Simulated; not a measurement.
A plane-wave DFT run (scalar-relativistic PAW potentials unless the input names others): input and command.

```yaml
crystal:
  lattice:
    - [4.2041099673, 0.0, 0.0]
    - [0.0, 4.2041099673, 0.0]
    - [0.0, 0.0, 23.9182640001]
  atoms:
    - { symbol: Sn, position: [0.5, 0.5, 0.3135679078] }
    - { symbol: Se, position: [0.0, 0.0, 0.3135679078] }
    - { symbol: Sn, position: [0.0, 0.0, 0.4378559693] }
    - { symbol: Se, position: [0.5, 0.5, 0.4378559693] }
    - { symbol: Sn, position: [0.5, 0.5, 0.5621440307] }
    - { symbol: Se, position: [0.0, 0.0, 0.5621440307] }
    - { symbol: Sn, position: [0.0, 0.0, 0.6864320922] }
    - { symbol: Se, position: [0.5, 0.5, 0.6864320922] }
basis:
  ecutwfc: 420
kpoints:
  mp_grid: { grid: [6, 6, 1] }
hamiltonian:
  xc: pbesol
scf:
  occupations: { method: tetrahedron_uncorrected }
  algorithm: direct_min
output:
  forces: true
  eigenvalues: true
relax:
  adjacent_minimum: "off"
  f_tol: 0.02
  max_steps: 60
efield:
  axis: 3
  dipole_correction: true
  ramp_width: 0.04
```

```bash
dft run input.yaml --threads 1 --pin off --max-ram 2560MiB --backend cpu --events-out ev --progress --plain --runs-dir out
```

Abridged log:
```
Error: inconsistent input (scf.algorithm, scf.occupations.method): direct minimisation with tetrahedron occupations — the free energy that is minimised is that of smeared or fixed occupations, and a tetrahedron fill has neither; use a smearing scheme or fixed occupations, or the default algorithm without scf.convergence.dm_fallback
```

Apart from outputs and empty bands, the input differs from a reference run on usual settings in scf.occupations.width: 0.05 → not typed; scf.occupations.method: "gaussian" → "tetrahedron_uncorrected"; scf.algorithm: not typed → "direct_min". The reference, at the same start, ended its own course with largest force 0.012 eV/Å, gap on the mesh 1.08 eV. The program refused this input.

Wall-clock times, where recorded: PBEsol cell relaxation (2 atoms), 5.2 s on one thread of Intel Xeon 6975P-C (Granite Rapids); PBEsol relaxation (8 atoms), 90 s on one thread of Intel Xeon Platinum 8488C (Sapphire Rapids). This isn't a like-for-like benchmark. The hosts were shared, so the times are rough. The program was a development build.
